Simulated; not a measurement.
# TiCo₃

```yaml
crystal:
  lattice:
    - [3.61400, 0.00000, 0.00000]
    - [0.00000, 3.61400, 0.00000]
    - [0.00000, 0.00000, 3.61400]
  atoms:
    - { symbol: Ti, position: [0.00000, 0.00000, 0.00000] }
    - { symbol: Co, position: [0.00000, 0.50000, 0.50000] }
    - { symbol: Co, position: [0.50000, 0.00000, 0.50000] }
    - { symbol: Co, position: [0.50000, 0.50000, 0.00000] }
```

Atom numbers follow the list: Ti1, Co2, Co3, Co4.

The cell is COD entry 1523987, as deposited and not checked against the literature; nothing was relaxed.

The magnetic state is the one reached from the start moments; no search over orders was made, so it needn't be the ground state.

All numbers are computed: DFT, PBE, all-electron LAPW, scalar-relativistic; DFT, PBE, PAW with the program's default frozen-core files, scalar-relativistic; DFT, PBE, all-electron PAW with datasets made for the crystal, scalar-relativistic.

For LAPW: a Γ-centred 9×9×9 k mesh, Fermi–Dirac smearing of 0.03 eV, basis error target 1 meV/atom, spin-polarised from start moments Co2 2, Co3 2, Co4 2 μB. PAW takes a cutoff of 420 eV at this cell. The crystal-made all-electron datasets (AE datasets) take a cutoff of 300 eV at this cell. The runs share mesh, smearing and spin set-up. Values come from LAPW unless marked.

* Pressure at this cell: -1.50 GPa
* Band gap: none: bands cross the Fermi level, a metal
* Moment of the cell: 2.69 μB
* Moments in the spheres: Ti1 -0.46, Co2 1.11 μB
* Density of states at the Fermi level (0.2 eV bin): 4.60 states/eV per cell
* Löwdin charges (with 0.73 e of the cell spilling out of the atomic basis, so their sizes and signs hang on that basis): Ti1 0.04, Co2 0.23 e
* Bader charges (from the PAW run): Ti1 +1.28, Co2 -0.43 e
* Contact hyperfine fields (crystal-made datasets): Ti1 -3.0, Co2 -14.3 T, core polarisation included, positive along the moment of the spin-up electrons
* Volume per atom: 11.80 Å³

Timing: 3 timed runs behind this (inputs of 4 atoms) took 56 s to 2.4 min of wall time each, on one thread (processor not recorded). The program was a development build.
